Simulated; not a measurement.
# SrBiClO2: one candidate structure, part 3 of 4

Where does SrBiClO2 go from the start given, structure listed in a database for this formula (Cmcm, No. 63)?

DFT PBEsol, scalar-relativistic, plane waves, PAW. Earlier steps stand in the parts before.

### Step 4. Relaxing cell and atoms

The input, input.yaml:

```yaml
crystal:
  lattice:
    - [2.8472834052, -6.1737651413, 0.0]
    - [2.8472834052, 6.1737651413, 0.0]
    - [0.0, 0.0, 5.5886103499]
  atoms:
    - { symbol: Sr, position: [0.8906696138, 0.1093303862, 0.75] }
    - { symbol: Sr, position: [0.1093303862, 0.8906696138, 0.25] }
    - { symbol: Bi, position: [0.4166465812, 0.5833534188, 0.25] }
    - { symbol: Bi, position: [0.5833534188, 0.4166465812, 0.75] }
    - { symbol: Cl, position: [0.7559717724, 0.2440282276, 0.25] }
    - { symbol: Cl, position: [0.2440282276, 0.7559717724, 0.75] }
    - { symbol: O, position: [0.7356856787, 0.7356856787, 0.0] }
    - { symbol: O, position: [0.7356856787, 0.7356856787, 0.5] }
    - { symbol: O, position: [0.2643143213, 0.2643143213, 0.5] }
    - { symbol: O, position: [0.2643143213, 0.2643143213, 0.0] }
basis:
  ecutwfc: 420
kpoints:
  mp_grid: { grid: [6, 6, 4] }
hamiltonian:
  xc: pbesol
scf:
  occupations: { method: gaussian, width: 0.02 }
output:
  forces: true
  stress: true
  eigenvalues: true
relax:
  adjacent_minimum: "off"
  f_tol: 0.01
  max_steps: 80
  cell: { stress_tol: 0.05 }
```

Launch:

```console
$ dft run input.yaml --threads 1 --pin off --max-ram 2560MiB --backend cpu --events-out ev --progress --plain --runs-dir out
```

Output:

```text
Warning: RAYON_NUM_THREADS=1 ignored (pool sized by the plan → 1); use --threads N
Engine: dft, aarch64-unknown-linux-gnu
Pseudopotentials: kind: paw
Pseudopotential: Sr, paw, valence charge 10, recommended cutoff 420 eV (normal), Sr.paw
Pseudopotential: Bi, paw, valence charge 15, recommended cutoff 420 eV (normal), Bi.paw
Pseudopotential: Cl, paw, valence charge 7, recommended cutoff 420 eV (normal), Cl.paw
Pseudopotential: O, paw, valence charge 6, recommended cutoff 420 eV (normal), O.paw
Functional definition: PBEsol
  exchange = pbesol_x
  correlation = pbesol_c
Crystal: 10 atoms, lattice volume = 196.478 Å³
Basis set: ecut = 420 eV, 3863 PW (Γ), exchange–correlation on 96×96×80 points (8 copies of the dense FFT grid, shifted against one another)
Bands: 54, of which v1, the nominal top of the filled ones, is band 44 counted from 1 (43 counted from 0)
Symmetry: 8 space group operations
Space group: Cmcm (ITA 63), of the structure as read, at distance tolerance 5.8e-5 Å
k-points: 39 of 144
Non-local potential: Sr, projectors of the file, l = 0: 3, l = 1: 2, l = 2: 2
Non-local potential: Bi, projectors of the file, l = 0: 2, l = 1: 2, l = 2: 2, l = 3: 2
Non-local potential: Cl, projectors of the file, l = 0: 2, l = 1: 2, l = 2: 2
Non-local potential: O, projectors of the file, l = 0: 2, l = 1: 2, l = 2: 1
PAW form: soft (Blöchl's): semilocal exchange-correlation on the pseudo side does not see the compensation charge
PAW frozen core: Sr, regenerated for the run's functional, and the local potential with it (the file was generated under x = pbe(κ = 0.804, μ = 0.2195149727645171), c = pbe(β = 0.06672455060314922))
PAW frozen core: Bi, regenerated for the run's functional, and the local potential with it (the file was generated under x = pbe(κ = 0.804, μ = 0.2195149727645171), c = pbe(β = 0.06672455060314922))
PAW frozen core: Cl, regenerated for the run's functional, and the local potential with it (the file was generated under x = pbe(κ = 0.804, μ = 0.2195149727645171), c = pbe(β = 0.06672455060314922))
PAW frozen core: O, regenerated for the run's functional, and the local potential with it (the file was generated under x = pbe(κ = 0.804, μ = 0.2195149727645171), c = pbe(β = 0.06672455060314922))
PAW one-centre angular grid: Sr, 110 points (default); XC on 64 Gauss nodes
PAW one-centre angular grid: Bi, 590 points (default); XC on 64 Gauss nodes
PAW one-centre angular grid: Cl, 110 points (default); XC on 64 Gauss nodes
PAW one-centre angular grid: O, 110 points (default); XC on 64 Gauss nodes
Initial density: superposition of atomic densities (neutral atoms: chi_scale 0, normalization atom), corrected by the library's trained network
Initial wavefunctions: pseudopotential atomic-orbital guess
Functional: x = pbesol(κ = 0.804, μ = 0.12345679012345678), c = pbesol(β = 0.046)
SCF iter   1: F=—  HF=-35843.849654 eV  |F-HF|=—  |Δ(HF+E_count)|=         —  Δρ=1.12e-2  dr2=2.34e-1  ethr=1.77e-3  ⟨swp⟩=9.4  Hψ=10832  notcnv=0  defer=1
preconditioner: auto → Resta (q_TF=auto, 2.386 Å⁻¹)  ε∞=3.2  [insulator: Δε(μ)=3.218 eV  Ē_g=16.375 eV  σ=0.020 eV  W_gap=1.00  n_scr=42 (ndim 8)  ℏωp=24.3 eV  f_vac=0.003  D(μ)=0.00/eV (n_scr^D=0)  ε∞_Penn≈3.2]
SCF iter   2: F=—  HF=-35843.802207 eV  |F-HF|=—  |Δ(HF+E_count)|=   4.74e-2  Δρ=2.75e-3  dr2=1.86e-2  ethr=2.66e-4  ⟨swp⟩=2.0  Hψ=3329  notcnv=0  defer=179
SCF iter   3: F=—  HF=-35843.798787 eV  |F-HF|=—  |Δ(HF+E_count)|=   3.42e-3  Δρ=7.35e-4  dr2=8.72e-4  ethr=2.11e-5  ⟨swp⟩=2.1  Hψ=2839  notcnv=0  defer=181
SCF iter   4: F=—  HF=-35843.798864 eV  |F-HF|=—  |Δ(HF+E_count)|=   7.72e-5  Δρ=9.77e-5  dr2=3.04e-5  ethr=9.91e-7  ⟨swp⟩=2.0  Hψ=2628  notcnv=0  defer=181
SCF iter   5: F=—  HF=-35843.798790 eV  |F-HF|=—  |Δ(HF+E_count)|=   7.46e-5  Δρ=3.52e-5  dr2=3.10e-6  ethr=3.45e-8  ⟨swp⟩=2.1  Hψ=3433  notcnv=0  defer=181
SCF iter   6: F=—  HF=-35843.798792 eV  |F-HF|=—  |Δ(HF+E_count)|=   2.57e-6  Δρ=8.61e-6  dr2=1.37e-7  ethr=3.52e-9  ⟨swp⟩=2.0  Hψ=2799  notcnv=0  defer=181
SCF iter   7: F=-35843.798792 eV  HF=-35843.798792 eV  |F-HF|=5.41e-9  |Δ(HF+E_count)|=   7.17e-8  Δρ=1.93e-6  dr2=6.90e-9  ethr=1.14e-10  ⟨swp⟩=12.2  Hψ=10640  notcnv=0
SCF 1 converged in 7 iterations: F = -35843.798792 eV  dr2 = 6.90e-9
relax step   1: F+E_penalty+E_count = -35843.79879230 eV  Δ(F+E_penalty+E_count) = +0.000e0 eV  max|allowed force component| = 3.885e-2 eV/Å  Δτ_max = 0.0000 Å  P = -0.229 GPa  Ω = 196.478 Å³  (7 SCF iters, dr2 threshold 1.00e-7 eV, accepted)
Crystal: 10 atoms, lattice volume = 195.558 Å³
Basis set: ecut = 420 eV, 3843 PW (Γ), exchange–correlation on 96×96×80 points (8 copies of the dense FFT grid, shifted against one another)
Initial density: handed on by an earlier stage of this run
Initial wavefunctions: those handed on with the density
iter 1 solved again at ethr=6.00e-7 eV; its pass at ethr=3.10e-3 eV (dr2=5.28e-4 eV) is discarded
SCF iter   1: F=—  HF=-35843.801471 eV  |F-HF|=—  |Δ(HF+E_count)|=         —  Δρ=4.16e-4  dr2=5.93e-4  ethr=6.00e-7  ⟨swp⟩=3.0  Hψ=11291  notcnv=0
preconditioner: auto → Resta (q_TF=auto, 2.388 Å⁻¹)  ε∞=3.2  [insulator: Δε(μ)=3.323 eV  Ē_g=16.438 eV  σ=0.020 eV  W_gap=1.00  n_scr=42 (ndim 8)  ℏωp=24.3 eV  f_vac=0.002  D(μ)=0.00/eV (n_scr^D=0)  ε∞_Penn≈3.2]
SCF iter   2: F=—  HF=-35843.801324 eV  |F-HF|=—  |Δ(HF+E_count)|=   1.47e-4  Δρ=2.18e-4  dr2=1.48e-4  ethr=6.00e-7  ⟨swp⟩=2.2  Hψ=3024  notcnv=0
SCF iter   3: F=—  HF=-35843.801217 eV  |F-HF|=—  |Δ(HF+E_count)|=   1.07e-4  Δρ=4.54e-5  dr2=6.31e-6  ethr=1.68e-7  ⟨swp⟩=2.0  Hψ=2919  notcnv=0
SCF iter   4: F=—  HF=-35843.801217 eV  |F-HF|=—  |Δ(HF+E_count)|=   4.37e-7  Δρ=1.11e-5  dr2=2.89e-7  ethr=7.17e-9  ⟨swp⟩=2.3  Hψ=3373  notcnv=0
iter 5 did not close the SCF: its close was put off for the readings that it lacked (scf_convergence_deferred on its scf_iter line)
SCF iter   5: F=-35843.801217 eV  HF=-35843.801217 eV  |F-HF|=2.33e-9  |Δ(HF+E_count)|=   1.13e-7  Δρ=3.40e-6  dr2=1.84e-8  ethr=3.28e-10  ⟨swp⟩=2.0  Hψ=3735  notcnv=0
SCF iter   6: F=-35843.801217 eV  HF=-35843.801217 eV  |F-HF|=7.13e-10  |Δ(HF+E_count)|=   7.23e-9  Δρ=7.81e-7  dr2=9.01e-10  ethr=2.09e-11  ⟨swp⟩=3.8  Hψ=8681  notcnv=0
SCF 2 converged in 6 iterations: F = -35843.801217 eV  dr2 = 9.01e-10
relax step   2: F+E_penalty+E_count = -35843.80121747 eV  Δ(F+E_penalty+E_count) = -2.425e-3 eV  max|allowed force component| = 1.490e-2 eV/Å  Δτ_max = 0.0049 Å  P = +0.025 GPa  Ω = 195.558 Å³  energy of the carried Pulay correction = +1.637e-3 eV  (6 SCF iters, dr2 threshold 2.00e-7 eV, accepted)
Crystal: 10 atoms, lattice volume = 195.485 Å³
Basis set: ecut = 420 eV, 3835 PW (Γ), exchange–correlation on 96×96×80 points (8 copies of the dense FFT grid, shifted against one another)
iter 1 solved again at ethr=4.15e-8 eV; its pass at ethr=3.10e-3 eV (dr2=3.65e-5 eV) is discarded
SCF iter   1: F=—  HF=-35843.801458 eV  |F-HF|=—  |Δ(HF+E_count)|=         —  Δρ=1.59e-4  dr2=3.89e-5  ethr=4.15e-8  ⟨swp⟩=3.0  Hψ=10758  notcnv=0
preconditioner: auto → Resta (q_TF=auto, 2.388 Å⁻¹)  ε∞=3.2  [insulator: Δε(μ)=3.328 eV  Ē_g=16.438 eV  σ=0.020 eV  W_gap=1.00  n_scr=42 (ndim 8)  ℏωp=24.3 eV  f_vac=0.002  D(μ)=0.00/eV (n_scr^D=0)  ε∞_Penn≈3.2]
SCF iter   2: F=—  HF=-35843.801421 eV  |F-HF|=—  |Δ(HF+E_count)|=   3.71e-5  Δρ=7.31e-5  dr2=7.41e-6  ethr=4.15e-8  ⟨swp⟩=3.0  Hψ=3864  notcnv=0
SCF iter   3: F=—  HF=-35843.801370 eV  |F-HF|=—  |Δ(HF+E_count)|=   5.13e-5  Δρ=1.52e-5  dr2=4.66e-7  ethr=8.42e-9  ⟨swp⟩=2.5  Hψ=3487  notcnv=0
SCF iter   4: F=—  HF=-35843.801370 eV  |F-HF|=—  |Δ(HF+E_count)|=   3.84e-9  Δρ=2.95e-6  dr2=1.86e-8  ethr=5.30e-10  ⟨swp⟩=2.7  Hψ=3746  notcnv=0
iter 5 did not close the SCF: its close was put off for the readings that it lacked (scf_convergence_deferred on its scf_iter line)
SCF iter   5: F=-35843.801370 eV  HF=-35843.801370 eV  |F-HF|=2.33e-10  |Δ(HF+E_count)|=   4.61e-9  Δρ=9.74e-7  dr2=1.69e-9  ethr=2.11e-11  ⟨swp⟩=2.0  Hψ=2986  notcnv=0
SCF iter   6: F=-35843.801370 eV  HF=-35843.801370 eV  |F-HF|=0.00e0  |Δ(HF+E_count)|=  6.91e-10  Δρ=1.80e-7  dr2=5.56e-11  ethr=1.92e-12  ⟨swp⟩=3.2  Hψ=7768  notcnv=0
SCF 3 converged in 6 iterations: F = -35843.801370 eV  dr2 = 5.56e-11
relax step   3: F+E_penalty+E_count = -35843.80136975 eV  Δ(F+E_penalty+E_count) = -1.523e-4 eV  max|allowed force component| = 1.181e-2 eV/Å  Δτ_max = 0.0023 Å  P = -0.007 GPa  Ω = 195.485 Å³  energy of the carried Pulay correction = +1.768e-3 eV  (6 SCF iters, dr2 threshold 1.39e-8 eV, accepted)
Crystal: 10 atoms, lattice volume = 195.527 Å³
iter 1 solved again at ethr=7.60e-9 eV; its pass at ethr=3.10e-3 eV (dr2=6.68e-6 eV) is discarded
SCF iter   1: F=—  HF=-35843.801341 eV  |F-HF|=—  |Δ(HF+E_count)|=         —  Δρ=7.00e-5  dr2=7.18e-6  ethr=7.60e-9  ⟨swp⟩=3.0  Hψ=10166  notcnv=0
preconditioner: auto → Resta (q_TF=auto, 2.388 Å⁻¹)  ε∞=3.2  [insulator: Δε(μ)=3.328 eV  Ē_g=16.440 eV  σ=0.020 eV  W_gap=1.00  n_scr=42 (ndim 8)  ℏωp=24.3 eV  f_vac=0.002  D(μ)=0.00/eV (n_scr^D=0)  ε∞_Penn≈3.2]
SCF iter   2: F=—  HF=-35843.801309 eV  |F-HF|=—  |Δ(HF+E_count)|=   3.23e-5  Δρ=3.28e-5  dr2=1.41e-6  ethr=7.60e-9  ⟨swp⟩=2.8  Hψ=3717  notcnv=0
SCF iter   3: F=—  HF=-35843.801308 eV  |F-HF|=—  |Δ(HF+E_count)|=   3.27e-7  Δρ=6.78e-6  dr2=9.65e-8  ethr=1.61e-9  ⟨swp⟩=2.6  Hψ=3695  notcnv=0
iter 4 did not close the SCF: its close was put off for the readings that it lacked (scf_convergence_deferred on its scf_iter line)
SCF iter   4: F=-35843.801308 eV  HF=-35843.801308 eV  |F-HF|=2.26e-10  |Δ(HF+E_count)|=   6.00e-9  Δρ=1.24e-6  dr2=3.38e-9  ethr=1.10e-10  ⟨swp⟩=2.6  Hψ=3651  notcnv=0
iter 5 did not close the SCF: its close was put off for the readings that it lacked (scf_convergence_deferred on its scf_iter line)
SCF iter   5: F=-35843.801308 eV  HF=-35843.801308 eV  |F-HF|=5.82e-11  |Δ(HF+E_count)|=  9.82e-10  Δρ=4.72e-7  dr2=3.36e-10  ethr=3.84e-12  ⟨swp⟩=2.0  Hψ=3016  notcnv=0
SCF iter   6: F=-35843.801308 eV  HF=-35843.801308 eV  |F-HF|=0.00e0  |Δ(HF+E_count)|=  5.82e-11  Δρ=7.92e-8  dr2=1.06e-11  ethr=1.00e-12  ⟨swp⟩=2.5  Hψ=6569  notcnv=0
SCF 4 converged in 6 iterations: F = -35843.801308 eV  dr2 = 1.06e-11
relax step   4: F+E_penalty+E_count = -35843.80130845 eV  Δ(F+E_penalty+E_count) = +6.131e-5 eV  max|allowed force component| = 8.561e-4 eV/Å  Δτ_max = 0.0008 Å  P = +0.001 GPa  Ω = 195.527 Å³  energy of the carried Pulay correction = +1.693e-3 eV  (6 SCF iters, dr2 threshold 8.72e-9 eV, accepted)
Initial wavefunctions: pseudopotential atomic-orbital guess (no wavefunctions were taken with the density)
iter 1 solved again at ethr=8.91e-7 eV; its pass at ethr=3.10e-3 eV (dr2=7.84e-4 eV) is discarded
SCF iter   1: F=—  HF=-35843.799730 eV  |F-HF|=—  |Δ(HF+E_count)|=         —  Δρ=3.13e-5  dr2=3.09e-7  ethr=8.91e-7  ⟨swp⟩=3.7  Hψ=16153  notcnv=0
eigensolver tolerance schedule: the retry pair's looser diagonalisation over-reported the residual by 2532.57 of it (diagonalisation noise at 2.67 of the residual, at the tolerance the schedule requests for it); recorded, not acted on — ethr = c·dr2/N_el stays at c = 1.0e-1
preconditioner: auto → Resta (q_TF=auto, 2.388 Å⁻¹)  ε∞=3.2  [insulator: Δε(μ)=3.327 eV  Ē_g=16.440 eV  σ=0.020 eV  W_gap=1.00  n_scr=42 (ndim 8)  ℏωp=24.3 eV  f_vac=0.002  D(μ)=0.00/eV (n_scr^D=0)  ε∞_Penn≈3.2]
SCF iter   2: F=—  HF=-35843.799656 eV  |F-HF|=—  |Δ(HF+E_count)|=   7.44e-5  Δρ=1.50e-5  dr2=6.03e-8  ethr=3.52e-10  ⟨swp⟩=3.7  Hψ=5396  notcnv=0
SCF iter   3: F=—  HF=-35843.799656 eV  |F-HF|=—  |Δ(HF+E_count)|=   1.25e-7  Δρ=3.40e-6  dr2=3.02e-9  ethr=6.85e-11  ⟨swp⟩=2.0  Hψ=3354  notcnv=0
SCF iter   4: F=—  HF=-35843.799656 eV  |F-HF|=—  |Δ(HF+E_count)|=   7.69e-9  Δρ=3.32e-7  dr2=1.06e-10  ethr=3.44e-12  ⟨swp⟩=2.0  Hψ=3354  notcnv=0
iter 5 did not close the SCF: its close was put off for the readings that it lacked (scf_convergence_deferred on its scf_iter line)
SCF iter   5: F=-35843.799656 eV  HF=-35843.799656 eV  |F-HF|=2.18e-11  |Δ(HF+E_count)|=  5.09e-11  Δρ=6.39e-8  dr2=8.29e-12  ethr=1.00e-12  ⟨swp⟩=1.0  Hψ=2106  notcnv=0
iter 6 did not close the SCF: its close was put off for the readings that it lacked (scf_convergence_deferred on its scf_iter line)
SCF iter   6: F=-35843.799656 eV  HF=-35843.799656 eV  |F-HF|=0.00e0  |Δ(HF+E_count)|=    0.00e0  Δρ=1.26e-8  dr2=3.83e-13  ethr=1.00e-12  ⟨swp⟩=1.0  Hψ=2106  notcnv=0
iter 7 did not close the SCF: its close was put off for the readings that it lacked (scf_convergence_deferred on its scf_iter line)
SCF iter   7: F=-35843.799656 eV  HF=-35843.799656 eV  |F-HF|=7.28e-12  |Δ(HF+E_count)|=  7.28e-12  Δρ=4.22e-9  dr2=3.07e-14  ethr=1.00e-12  ⟨swp⟩=1.0  Hψ=2106  notcnv=0
iter 8 did not close the SCF: its close was put off for the readings that it lacked (scf_convergence_deferred on its scf_iter line)
SCF iter   8: F=-35843.799656 eV  HF=-35843.799656 eV  |F-HF|=0.00e0  |Δ(HF+E_count)|=  1.46e-11  Δρ=1.38e-9  dr2=4.14e-15  ethr=1.00e-12  ⟨swp⟩=1.0  Hψ=2106  notcnv=0
SCF iter   9: F=-35843.799656 eV  HF=-35843.799656 eV  |F-HF|=1.46e-11  |Δ(HF+E_count)|=  1.46e-11  Δρ=3.39e-10  dr2=3.31e-16  ethr=1.00e-12  ⟨swp⟩=1.1  Hψ=4424  notcnv=0
SCF 5 converged in 9 iterations: F = -35843.799656 eV  dr2 = 3.31e-16
relax step   5: F+E_penalty+E_count = -35843.79965614 eV  Δ(F+E_penalty+E_count) = +1.652e-3 eV  max|allowed force component| = 8.635e-4 eV/Å  Δτ_max = 0.0000 Å  P = -0.012 GPa  Ω = 195.527 Å³  stress off target by 2.08e-2 GPa  SCF on the basis re-selected at this cell (its energy is not comparable with the rows above)  (9 SCF iters)
basis re-selected at this cell: Δ(F+E_penalty+E_count) = +1.652e-3 eV, ΔP = -0.014 GPa vs the last step (what re-selecting the basis moved, of the pressure what is left beyond the Pulay correction that the steps carried, after the strain that the cell walked since its last selection, with what the two solves' SCF thresholds leave and, on support functions, any second-order correction that the steps lacked; it is no measure of the basis error at this ecutwfc). This SCF's stress stands 2.08e-2 GPa from its target on what of the cell is left free (relax.cell.stress_tol is 5.00e-2 GPa) and its largest allowed force component is 8.63e-4 eV/Å (relax.f_tol is 1.00e-2 eV/Å): within both
SCF converged after 9 iterations
Free energy (F): -35843.799656 eV
Harris-Foulkes:  -35843.799656 eV  (|F-HF|=1.46e-11)
Internal energy: -35843.799656 eV  (E = F + TS)
E sigma→0 (E₀):  -35843.799656 eV
Fermi energy:    8.678452 eV
--- Per-component energies (eV) ---
  E_band       = -412.294700
  E_kinetic    = 2118.537891
  E_local      = -6998.356424  (includes V_loc(G=0)·N_el)
  E_nonlocal   = 1791.484140
  E_hartree    = 2353.718056
  E_xc         = -1149.774844
  E_vxc        = -1231.433401  (∫ρ·V_xc dr)
  E_paw        = -28203.985223  (= ΣΔE_a)
  E_vpaw       = -799.971786  (= ΣTr[D̂ρ^β])
  E_aug_tail   = 0.008768  (compensation charges beyond the density's cutoff)
  E_ewald      = -5756.178236
  E_core_change = 0.746215  (= ΣΔE_core)
  E_smearing   = -0.000000  (= −TS)
  E_closure    = 0.000000  (closes the sum)
  Σ components = -35843.799656   (vs F -35843.799656, Δ=0.00e0)
--- Forces (eV/Å), atoms counted from 1 ---
  atom   1  Sr     0.00000000    -0.00001204     0.00000000
  atom   2  Sr    -0.00000000     0.00001204    -0.00000000
  atom   3  Bi    -0.00000000    -0.00016185    -0.00000000
  atom   4  Bi     0.00000000     0.00016185     0.00000000
  atom   5  Cl     0.00000000     0.00086348     0.00000000
  atom   6  Cl    -0.00000000    -0.00086348    -0.00000000
  atom   7  O      0.00042329    -0.00000000     0.00000000
  atom   8  O      0.00042329     0.00000000    -0.00000000
  atom   9  O     -0.00042329    -0.00000000     0.00000000
  atom  10  O     -0.00042329     0.00000000    -0.00000000
  max |Σ_I F_I| component: 2.85e-19 eV/Å
--- Stress (GPa, compression-positive) ---
       -0.007455       0.000000      -0.000000
        0.000000      -0.020807       0.000000
       -0.000000       0.000000      -0.009176
  P = ⅓ Tr σ = -0.0125 GPa (-0.125 kbar)
--- Band table (eV; the first three rows and the last of 39) ---
  k-point 0: bands = ["-25.5286", "-25.5006", "-14.7087", "-14.6926", "-14.6084", "-14.4525", "-14.4500", "-14.4462", "-14.4439", "-14.4139", "-14.3829", "-14.3793", "-10.8879", "-9.7084", "-9.6478", "-8.3205", "-7.7149", "-7.6610", "-7.6521", "-7.5703", "-7.1065", "-6.9174", "-6.6188", "-6.6030", "-2.8623", "-0.6563", "2.4901", "3.2329", "3.2695", "4.0382", "4.1203", "4.5229", "4.5444", "5.1819", "5.1872", "5.2101", "5.4591", "5.5368", "5.5470", "6.0467", "6.4258", "6.4950", "6.5140", "6.5709", "10.6338", "10.8680", "10.9027", "12.5037", "12.7568", "13.0568", "13.6215", "13.6358", "13.9702", "14.0586"]
  k-point 1: bands = ["-25.5244", "-25.5046", "-14.6979", "-14.6617", "-14.6281", "-14.4784", "-14.4497", "-14.4470", "-14.4405", "-14.4374", "-14.3825", "-14.3686", "-10.7225", "-9.8547", "-9.5580", "-8.6422", "-7.7335", "-7.6410", "-7.4996", "-7.4434", "-7.2304", "-6.9815", "-6.6020", "-6.5848", "-2.5021", "-0.9355", "2.8794", "3.1341", "3.2557", "3.6902", "4.4030", "4.6211", "4.6415", "4.7849", "5.1558", "5.5105", "5.5179", "5.5564", "5.6319", "5.9137", "6.0088", "6.2804", "6.4667", "6.5895", "10.9637", "11.0592", "11.4040", "12.0855", "12.0897", "13.4151", "13.7861", "13.8870", "14.1787", "14.3903"]
  k-point 2: bands = ["-25.5144", "-25.5144", "-14.6672", "-14.6672", "-14.5790", "-14.5790", "-14.4458", "-14.4458", "-14.4349", "-14.4349", "-14.3756", "-14.3756", "-10.3076", "-10.3076", "-9.1561", "-9.1561", "-7.7007", "-7.7007", "-7.3719", "-7.3719", "-7.1652", "-7.1652", "-6.5859", "-6.5859", "-1.6856", "-1.6856", "3.0586", "3.0586", "3.8482", "3.8482", "4.2381", "4.2381", "4.7233", "4.7233", "5.0110", "5.0110", "5.5750", "5.5750", "5.6457", "5.6457", "6.3492", "6.3492", "6.4545", "6.4545", "11.2917", "11.2917", "11.8242", "11.8242", "12.4078", "12.4078", "13.9507", "13.9507", "14.3299", "14.3299"]
  k-point 38: bands = ["-25.5144", "-25.5144", "-14.6668", "-14.6668", "-14.5789", "-14.5789", "-14.4460", "-14.4460", "-14.4345", "-14.4345", "-14.3763", "-14.3763", "-10.3165", "-10.3165", "-9.1613", "-9.1613", "-7.6030", "-7.6030", "-7.4785", "-7.4785", "-7.1580", "-7.1580", "-6.5586", "-6.5586", "-1.7212", "-1.7212", "3.3439", "3.3439", "3.9605", "3.9605", "4.1810", "4.1810", "4.7407", "4.7407", "4.8681", "4.8681", "5.3964", "5.3964", "5.6236", "5.6236", "6.1962", "6.1962", "6.3380", "6.3380", "11.3405", "11.3405", "12.4244", "12.4244", "12.5302", "12.5302", "13.5678", "13.5678", "14.4586", "14.4586"]
--- Relaxed structure (4 steps of the walk, 4 accepted, 1 SCFs on fresh bases) ---
  F+E_penalty+E_count = -35843.79965614 eV   max|allowed force component| = 8.635e-4 eV/Å   (the final SCF, on the basis selected at the relaxed cell)
  cell:  # Å, volume = 195.5269 Å³
    - [2.844566055691732, -6.149741265280629, -2.2266634583385263e-35]
    - [2.844566055691732, 6.149741265280629, 3.995719857744681e-34]
    - [3.702849858374084e-34, 1.9092819582241372e-34, 5.588609452996667]
  atoms:
    - { symbol: Sr, position: [0.8902209423696389, 0.109779057630361, 0.75] }
    - { symbol: Sr, position: [0.109779057630361, 0.8902209423696389, 0.25] }
    - { symbol: Bi, position: [0.4165177003235313, 0.5834822996764686, 0.25] }
    - { symbol: Bi, position: [0.5834822996764686, 0.4165177003235313, 0.75] }
    - { symbol: Cl, position: [0.7556533865749404, 0.24434661342505953, 0.25] }
    - { symbol: Cl, position: [0.24434661342505953, 0.7556533865749404, 0.75] }
    - { symbol: O, position: [0.73563345415997, 0.73563345415997, 0.0] }
    - { symbol: O, position: [0.73563345415997, 0.73563345415997, 0.5] }
    - { symbol: O, position: [0.26436654584003, 0.26436654584003, 0.5] }
    - { symbol: O, position: [0.26436654584003, 0.26436654584003, 0.0] }
```

It took 2.4 min on 1 thread of Arm Neoverse V1, shared host; peak memory 0.64 GiB.

The steps of the relaxation:

| step | energy from step 1 (eV/cell) | largest force component (eV/Å) | pressure (GPa) | volume (Å³) |
| --- | --- | --- | --- | --- |
| 1 | 0.0000 | 0.0389 | -0.23 | 196.48 |
| 2 | -0.0024 | 0.0149 | 0.03 | 195.56 |
| 3 | -0.0026 | 0.0118 | -0.01 | 195.48 |
| 4 | -0.0025 | 0.0009 | 0.00 | 195.53 |
| 5 | -0.0009 | 0.0009 | -0.01 | 195.53 |

Step 1 is the start. Step 5 repeats the geometry before it on a plane-wave basis chosen anew for that cell, so its energy need not be comparable with the rows above.

Lengths and angles in the start's conventional setting:

|  | before | after | change |
| --- | --- | --- | --- |
| a (Å) | 5.695 | 5.689 | -0.1 % |
| b (Å) | 12.348 | 12.299 | -0.4 % |
| c (Å) | 5.589 | 5.589 | 0.0 % |
| volume (Å³/atom) | 19.65 | 19.55 | -0.5 % |
| shortest distance (Å) | 2.194 | 2.192 | -0.1 % |
| space group (0.01 Å) | Cmcm | Cmcm | same |

The run keeps the 8 symmetry operations of the start, so it could not have lowered the symmetry.

(Continued in part 4 of 4.)
